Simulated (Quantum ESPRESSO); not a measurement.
Write the native input for Quantum ESPRESSO 7.5 that does the following.

| Quantity | Value |
| --- | --- |
| Task | single point |
| Functional | PBE |
| Potentials or basis | SSSP 1.3 efficiency PBE |
| Cutoff | 816 eV |
| Density cutoff | 6531 eV |
| k mesh | 8 × 8 × 5 |
| Occupations | fermi-dirac, width 0.05 eV |
| Spin | no spin polarisation |
| Mixing beta | 0.5 |
| Most SCF iterations | 120 |
| SCF threshold | 8e-10 Ry |

Crystal: SnIr.

```
Ir Sn
1.0
     3.98000    0.00000    0.00000
    -1.99000    3.44678    0.00000
     0.00000    0.00000    5.55600
Ir Sn
2 2
Direct
  0.99774 0.99818 0.48742
  0.00777 0.01268 0.00122
  0.66896 0.33059 0.76050
  0.32380 0.65780 0.24583
```

The cell isn't the ideal one: atoms moved at random, drawn with an rms of 0.05 Å.

One way to write it, as run:

pw.in

```
&CONTROL
  calculation = 'scf'
  prefix = 'pwscf'
  outdir = './tmp'
  pseudo_dir = './pseudo'
  tprnfor = .true.
  tstress = .true.
  disk_io = 'nowf'
/
&SYSTEM
  ibrav = 0
  nat = 4
  ntyp = 2
  ecutwfc = 60
  ecutrho = 480
  nbnd = 39
  occupations = 'smearing'
  smearing = 'fd'
  degauss = 0.00367493
/
&ELECTRONS
  conv_thr = 8d-10
  electron_maxstep = 120
  mixing_beta = 0.5
/
ATOMIC_SPECIES
Ir   192.2170 Ir_pbe_v1.2.uspp.F.UPF
Sn   118.7100 Sn_pbe_v1.uspp.F.UPF
CELL_PARAMETERS angstrom
   3.9800000000    0.0000000000    0.0000000000
  -1.9900000000    3.4467811071    0.0000000000
   0.0000000000    0.0000000000    5.5560000000
ATOMIC_POSITIONS crystal
Ir    -0.0022630000   -0.0018210000    0.4874190000
Ir     0.0077670000    0.0126840000    0.0012220000
Sn     0.6689580000    0.3305920000    0.7605020000
Sn     0.3238020000    0.6577990000    0.2458290000
K_POINTS automatic
8 8 5 0 0 0
```

Potentials or basis: SSSP 1.3 efficiency PBE.

Launch:

```sh
$ OMP_NUM_THREADS=1 mpirun -n 2 pw.x -nk 2 -in pw.in > pw.out
```

Results of the run:

```json
{
 "Pressure": "8.5 GPa",
 "Largest force": "1.076 eV/Å",
 "Band gap on the k mesh": "none (metal or under the smearing width)"
}
```

Wall time 4.6 min on 2 MPI ranks on Arm Neoverse V1 (shared host), peak memory 0.9 GiB a rank.
